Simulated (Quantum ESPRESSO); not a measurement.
A calculation with Quantum ESPRESSO 7.5 of MoW (native input, structure typed inline):

File pw.in:

```
&CONTROL
  calculation = 'scf'
  prefix = 'pwscf'
  outdir = './tmp'
  pseudo_dir = './pseudo'
  tprnfor = .true.
  tstress = .true.
  disk_io = 'low'
/
&SYSTEM
  ibrav = 0
  celldm(1) = 8
  nat = 2
  ntyp = 2
  ecutwfc = 56
  ecutrho = 448
  nbnd = 21
  occupations = 'smearing'
  smearing = 'fd'
  degauss = 0.00367493
/
&ELECTRONS
  conv_thr = 4d-10
  electron_maxstep = 120
  mixing_beta = 0.5
/
ATOMIC_SPECIES
W    183.8400 w_pbesol_v1.2.uspp.F.UPF
Mo    95.9500 mo_pbesol_v1.uspp.F.UPF
CELL_PARAMETERS alat
  0.3730514720449  -0.5277767409398   0.0000000000000
  0.3730514720449   0.5277767409398   0.0000000000000
  0.0000000000000   0.0000000000000   1.0598042459973
ATOMIC_POSITIONS crystal
W      0.5000000000    0.5000000000    0.5000000000
Mo     0.0000000000    0.0000000000    0.0000000000
K_POINTS automatic
10 10 6 0 0 0
```

The input pp_density.in:

```
&INPUTPP
  prefix = 'pwscf'
  outdir = './tmp'
  filplot = 'density.dat'
  plot_num = 0
/
&PLOT
  nfile = 1
  filepp(1) = 'density.dat'
  iflag = 3
  output_format = 6
  fileout = 'density.cube'
/
```

pp_potential.in

```
&INPUTPP
  prefix = 'pwscf'
  outdir = './tmp'
  filplot = 'potential.dat'
  plot_num = 11
/
&PLOT
  nfile = 1
  filepp(1) = 'potential.dat'
  iflag = 3
  output_format = 6
  fileout = 'potential.cube'
/
```

Potentials or basis: GBRV 1.5 PBEsol.

Run with:

```sh
$ OMP_NUM_THREADS=1 mpirun -n 2 pw.x -nk 2 -in pw.in > pw.out
$ OMP_NUM_THREADS=1 mpirun -n 1 pp.x -in pp_density.in > pp_density.out
$ OMP_NUM_THREADS=1 mpirun -n 1 pp.x -in pp_potential.in > pp_potential.out
```

The cell comes from a database or a generator and needn't be the stable form of this composition.

Question: Write the same calculation in another form: ASE script, structure from a POSCAR.

Answer: As run:

The input run.py:

```python
import numpy as np
from ase.calculators.espresso import Espresso, EspressoProfile
from ase.io import read

atoms = read('POSCAR')

input_data = {
    'control': {'calculation': 'scf', 'prefix': 'pwscf', 'outdir': './tmp', 'tprnfor': True, 'tstress': True, 'disk_io': 'nowf'},
    'system': {'ecutwfc': 56.0, 'ecutrho': 448.0, 'nbnd': 21, 'occupations': 'smearing', 'smearing': 'fd', 'degauss': 0.00367493},
    'electrons': {'conv_thr': 4e-10, 'electron_maxstep': 120, 'mixing_beta': 0.5},
}
pseudopotentials = {'Mo': 'mo_pbesol_v1.uspp.F.UPF', 'W': 'w_pbesol_v1.2.uspp.F.UPF'}
profile = EspressoProfile(command='mpirun -n 2 pw.x -nk 2', pseudo_dir='pseudo')
dft = Espresso(profile=profile, input_data=input_data, pseudopotentials=pseudopotentials, kpts=(10, 10, 6), koffset=(0, 0, 0))
atoms.calc = dft

print(f'energy {atoms.get_potential_energy():.8f} eV')
print('forces (eV/A)')
print(np.round(atoms.get_forces(), 6))
print('stress (eV/A^3, Voigt)')
print(np.round(atoms.get_stress(), 8))
print(f'Fermi level {dft.get_fermi_level():.4f} eV')
```

Contents of POSCAR:

```
MoW
1.0
    1.5792827000     -2.2342993900      0.0000000000
    1.5792827000      2.2342993900      0.0000000000
    0.0000000000      0.0000000000      4.4865940400
W Mo
1 1
Direct
    0.5000000000      0.5000000000      0.5000000000
    0.0000000000      0.0000000000      0.0000000000
```

Potentials or basis: GBRV 1.5 PBEsol.

Launch:

```sh
$ OMP_NUM_THREADS=1 python run.py
```

Both were run:

|  | native input, structure typed inline | ASE script, structure from a POSCAR |
| --- | --- | --- |
| Pressure | -5.8 GPa | -5.8 GPa |
| Band gap on the k mesh | none (metal or under the smearing width) | none (metal or under the smearing width) |

Keys that steer only the numerical path or the files written may differ.

Of two timed runs behind this (PBEsol single point; inputs of 2 atoms), the shorter took 34 s of wall time and the longer 36 s, on 2 MPI ranks of Arm Neoverse V2. The hosts were shared with other jobs, which can slow a run.
